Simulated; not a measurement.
Crystal: PbI2.

```xyz
3
Lattice="4.5550 0.0000 0.0000 -2.2775 3.9447 0.0000 0.0000 0.0000 6.9770" Properties=species:S:1:pos:R:3 pbc="T T T"
Pb    0.0000    0.0000    0.0000
I     2.2775    1.3149    5.1281
I     0.0000    2.6298    1.8489
```

Base run:

* Program: an electronic-structure code
* Functional: PBEsol
* Potentials or basis: all-electron LAPW, scalar-relativistic
* Cutoff: 163 eV (chosen from the basis error)
* Basis error allowed: 0.002 eV/atom
* k mesh: 7 × 7 × 4
* Occupations: fermi-dirac, width 0.05 eV
* Spin: no spin polarisation

Its results: band gap on the k mesh 2.12 eV, direct; pressure 0.1 GPa; largest force 0.009 eV/Å.

Problem. The run is repeated on the same cell with these changes: functional from PBEsol to LDA. What comes out?

Solution. Band gap on the k mesh 2.03 eV, direct; pressure -1.0 GPa; largest force 0.069 eV/Å.

LDA binds more tightly than PBEsol, so the same cell stands under less pressure.

Caveats: spin-orbit coupling is left out, which as a rule narrows the gap of such compounds by several tenths of an eV; this functional lacks dispersion, which binds the layers, so the pressure and a relaxed spacing across them are unreliable (some runs).

Wall-clock times with 3 atoms in the input: LDA band structure, 25 s; PBEsol band structure, 28 s. They ran on 2 threads of Intel Xeon at 2.5 GHz (Skylake/Cascade Lake). This isn't a like-for-like benchmark. The hosts were shared with other jobs. The program was a development build.
